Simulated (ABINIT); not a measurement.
# LiVO2 (R-3m) in ABINIT: single point with PBEsol

Aim: the single point of LiVO2 with PBEsol.

Program: ABINIT 10.8.3 (patched build). These are calculated values, not measurements. Logs are shortened: lines on timing, memory, paths and dates and some standing lists are left out, and cuts for length are marked. The log counts tension as positive stress, the text compression.

## 1. The crystal as given

The structure is trigonal, space group R-3m (No. 166). Conventional cell: a = 2.837 Å, b = 2.837 Å, c = 14.773 Å, α = 90.00°, β = 90.00°, γ = 120.00°. V (site symmetry -3m) is surrounded by 6 O at 1.98 Å. O (site symmetry 3m) has 3 V at 1.98 Å and 3 Li at 2.12 Å as nearest neighbours. Li (site symmetry -3m) is surrounded by 6 O at 2.12 Å.

## 2. Single point, PBEsol, collinear spin, ferromagnetic start

Input file run.abi:

```
# Pseudopotentials
pp_dirpath "./"
pseudos "V.upf, O.upf, Li.upf"

# Structure
acell 9.8072590723 9.8072590723 9.8072590723
rprim
     0.2733546597     0.1578213864     0.9488780954
    -0.2733546597     0.1578213864     0.9488780954
     0.0000000000    -0.3156427728     0.9488780954
ntypat 3
znucl 23 8 3
natom 4
typat 1 2 2 3
xcart
     0.0000000000     0.0000000000     7.3867000000
     0.0000000000     0.0000000000    11.2011918801
     0.0000000000     0.0000000000     3.5722081200
     0.0000000000     0.0000000000     0.0000000000 Angstrom

# Plane-wave basis
ecut 38.0

# k points
kptopt 1
ngkpt 8 8 8
nshiftk 1
shiftk 0.0 0.0 0.0

# Exchange and correlation
ixc -116133

# Bands and occupations
nband 19
occopt 3
tsmear 0.05 eV

# Spin
nsppol 2
spinat
     0.0000000000     0.0000000000     2.0000000000
     0.0000000000     0.0000000000     0.0000000000
     0.0000000000     0.0000000000     0.0000000000
     0.0000000000     0.0000000000     0.0000000000

# SCF cycle
nstep 100
tolvrs 1.0e-10

# Output
iomode 3
prtwf 0
prtden 0
prteig 0
prtebands 0
enunit 2
```

Potentials or basis: PseudoDojo NC SR PBEsol v0.4.1 standard.

The run is started by

```bash
abinit run.abi > log 2>&1
```

run.abo:

```text
.Version 10.8.3 of ABINIT
 Symmetries : space group R-3 m (#166); Bravais hR (rhombohedral)
================================================================================
 Values of the parameters that define the memory need of the present run
     intxc =       0    ionmov =       0      iscf =       7    lmnmax =       6
     lnmax =       6     mgfft =      60  mpssoang =       3    mqgrid =    3001
     natom =       4  nloc_mem =       1    nspden =       2   nspinor =       1
    nsppol =       2      nsym =      12    n1xccc =    2501    ntypat =       3
    occopt =       3   xclevel =       2
       mpw =        2619          nfft =      216000          nkpt =          65
================================================================================
================================================================================

--------------------------------------------------------------------------------
------------- Echo of variables that govern the present computation ------------
--------------------------------------------------------------------------------
 -outvars: echo values of preprocessed input variables --------
            acell      9.8072590723E+00  9.8072590723E+00  9.8072590723E+00 Bohr
              amu      5.09415000E+01  1.59994000E+01  6.94100000E+00
             ecut      3.80000000E+01 Hartree
           enunit           2
                       outvar_i_n : Printing only first  50 k-points.
              ixc     -116133
                       outvar_i_n : Printing only first  50 k-points.
         kptrlatt        8    0    0      0    8    0      0    0    8
          kptrlen      4.28937595E+01
            natom           4
            nband          19
            ngfft          60      60      60
             nkpt          65
           nspden           2
           nsppol           2
            nstep         100
             nsym          12
           ntypat           3
                       prtocc : prtvol=0, do not print more k-points.
                       1.000000  1.000000  1.000000  1.000000  1.000000  1.000000
                       1.000000  1.000000  1.000000  1.000000  1.000000  1.000000
                       1.000000  1.000000  0.000000  0.000000  0.000000  0.000000
                       0.000000
                       1.000000  1.000000  1.000000  1.000000  1.000000  1.000000
                       1.000000  1.000000  1.000000  1.000000  1.000000  1.000000
                       1.000000  1.000000  0.000000  0.000000  0.000000  0.000000
                       0.000000
                       1.000000  1.000000  1.000000  1.000000  1.000000  1.000000
                       1.000000  1.000000  1.000000  1.000000  1.000000  1.000000
                       1.000000  1.000000  0.000000  0.000000  0.000000  0.000000
                       0.000000
                       1.000000  1.000000  1.000000  1.000000  1.000000  1.000000
                       1.000000  1.000000  1.000000  1.000000  1.000000  1.000000
                       1.000000  1.000000  0.000000  0.000000  0.000000  0.000000
                       0.000000
[... 390 lines left out ...]
   0.42205    0.42205    0.47001
      occupation numbers for kpt#   1
   1.00000    1.00000    1.00000    1.00000    1.00000    1.00000    1.00000    1.00000
   1.00000    1.00000    1.00000    1.00000    1.00000    1.00000    1.00000    0.88214
   0.00000    0.00000    0.00000
 prteigrs : prtvol=0 or 1, do not print more k-points.

 Eigenvalues (hartree) for nkpt=  65  k points, SPIN DOWN:
 kpt#   1, nband= 19, wtk=  0.00195, kpt=  0.0000  0.0000  0.0000 (reduced coord)
  -2.04444   -1.34908   -1.09064   -1.08070   -1.08070   -0.44374   -0.39074    0.02432
   0.10600    0.10600    0.17567    0.19569    0.19569    0.34218    0.34218    0.35913
   0.44183    0.44183    0.47842
      occupation numbers for kpt#   1
   1.00000    1.00000    1.00000    1.00000    1.00000    1.00000    1.00000    1.00000
   1.00000    1.00000    1.00000    1.00000    1.00000    0.00055    0.00055    0.00000
   0.00000    0.00000    0.00000
 prteigrs : prtvol=0 or 1, do not print more k-points.

 Fermi (or HOMO) energy (eV) =   8.93580   Average Vxc (eV)= -12.02134
 Eigenvalues (   eV  ) for nkpt=  65  k points, SPIN UP:
 kpt#   1, nband= 19, wtk=  0.00195, kpt=  0.0000  0.0000  0.0000 (reduced coord)
 -56.77438  -36.71018  -30.73595  -30.58693  -30.58693  -12.16971  -10.71362    0.43409
   2.62834    2.62834    4.72377    5.26105    5.26105    7.95263    7.95263    8.83515
  11.48460   11.48460   12.78974
 prteigrs : prtvol=0 or 1, do not print more k-points.

 Eigenvalues (   eV  ) for nkpt=  65  k points, SPIN DOWN:
 kpt#   1, nband= 19, wtk=  0.00195, kpt=  0.0000  0.0000  0.0000 (reduced coord)
 -55.63209  -36.71046  -29.67788  -29.40746  -29.40746  -12.07473  -10.63255    0.66188
   2.88453    2.88453    4.78031    5.32505    5.32505    9.31106    9.31106    9.77238
  12.02285   12.02285   13.01838
 prteigrs : prtvol=0 or 1, do not print more k-points.

--- !EnergyTerms
iteration_state     : {dtset: 1, }
comment             : Components of total free energy in Hartree
kinetic             :  5.78687546257301E+01
hartree             :  3.13236453985484E+01
xc                  : -2.13449316134909E+01
Ewald energy        : -7.47136275734566E+01
psp_core            :  3.50050122624412E+00
local_psp           : -1.01458486800969E+02
non_local_psp       : -9.19622158750076E+00
internal            : -1.14020366324895E+02
'-kT*entropy'       : -5.98574020638862E-04
total_energy        : -1.14020964898916E+02
total_energy_eV     : -3.10266851600384E+03
band_energy         : -1.32209584639324E+01
...

 Cartesian components of stress tensor (hartree/bohr^3)
  sigma(1 1)=  4.13129379E-05  sigma(3 2)=  0.00000000E+00
  sigma(2 2)=  4.13129306E-05  sigma(3 1)=  0.00000000E+00
  sigma(3 3)= -1.52209654E-04  sigma(2 1)=  0.00000000E+00

-Cartesian components of stress tensor (GPa)         [Pressure=  6.8241E-01 GPa]
- sigma(1 1)=  1.21546860E+00  sigma(3 2)=  0.00000000E+00
- sigma(2 2)=  1.21546838E+00  sigma(3 1)=  0.00000000E+00
- sigma(3 3)= -4.47816262E+00  sigma(2 1)=  0.00000000E+00

== END DATASET(S) ==============================================================
================================================================================

 -outvars: echo values of variables after computation  --------
            acell      9.8072590723E+00  9.8072590723E+00  9.8072590723E+00 Bohr
           etotal     -1.1402096490E+02
            fcart      1.7347234760E-18 -0.0000000000E+00 -0.0000000000E+00
                      -4.7664913707E-18  1.3971361921E-18 -2.1042684260E-02
                       1.2970444187E-18 -1.3971361921E-18  2.1042684260E-02
                       1.7347234760E-18 -0.0000000000E+00 -0.0000000000E+00
            rprim      2.7335465970E-01  1.5782138640E-01  9.4887809540E-01
                      -2.7335465970E-01  1.5782138640E-01  9.4887809540E-01
                       0.0000000000E+00 -3.1564277280E-01  9.4887809540E-01
           strten      4.1312937873E-05  4.1312930584E-05 -1.5220965369E-04
                       0.0000000000E+00  0.0000000000E+00  0.0000000000E+00
           xangst     -6.2044176629E-18  5.5031155252E-17  7.3867000000E+00
                      -1.1324474493E-16  7.0501934591E-17  1.1201191880E+01
                      -1.7290432341E-17 -2.9049039077E-19  3.5722081200E+00
                      -2.0406072129E-26 -2.7093159040E-26  5.1940990286E-09
             xred      5.0000000035E-01  5.0000000035E-01  5.0000000035E-01
                       7.5820000054E-01  7.5820000054E-01  7.5820000054E-01
                       2.4180000017E-01  2.4180000017E-01  2.4180000017E-01
                       3.5158453926E-10  3.5158453926E-10  3.5158453926E-10
 Calculation completed.
```

It took 7.9 min on 1 thread of AMD EPYC 9R45 (Zen 5), shared host; peak memory 0.27 GiB.

Results:

```yaml
Free_energy: -3102.6685 eV
Pressure: 0.7 GPa
Largest_force: 1.082 eV/Å
Band_gap_on_the_k_mesh: none (metal or under the smearing width)
Net_moment: 1.21 μB per cell
Site_moments: V +0.98; O +0.04; Li +0.00 μB
Valence_electrons_inside_the_program's_atomic_spheres: V 10.72; O 6.31; Li 2.31
```

Forces in eV/Å, atoms in the order of the input:
```
V    0.000  0.000  0.000
O    0.000  0.000 -1.082
O    0.000  0.000  1.082
Li   0.000  0.000  0.000
```

Stress tensor (GPa, compression positive):
```
-1.22  0.00  0.00
 0.00 -1.22  0.00
 0.00  0.00  4.48
```

Caveat: semilocal functionals often make such compounds metallic where correlation or magnetic order opens a gap, which also shifts bond lengths; forces of over 1 eV/Å show positions far from the minimum, so gaps and moduli don't describe the material at rest.
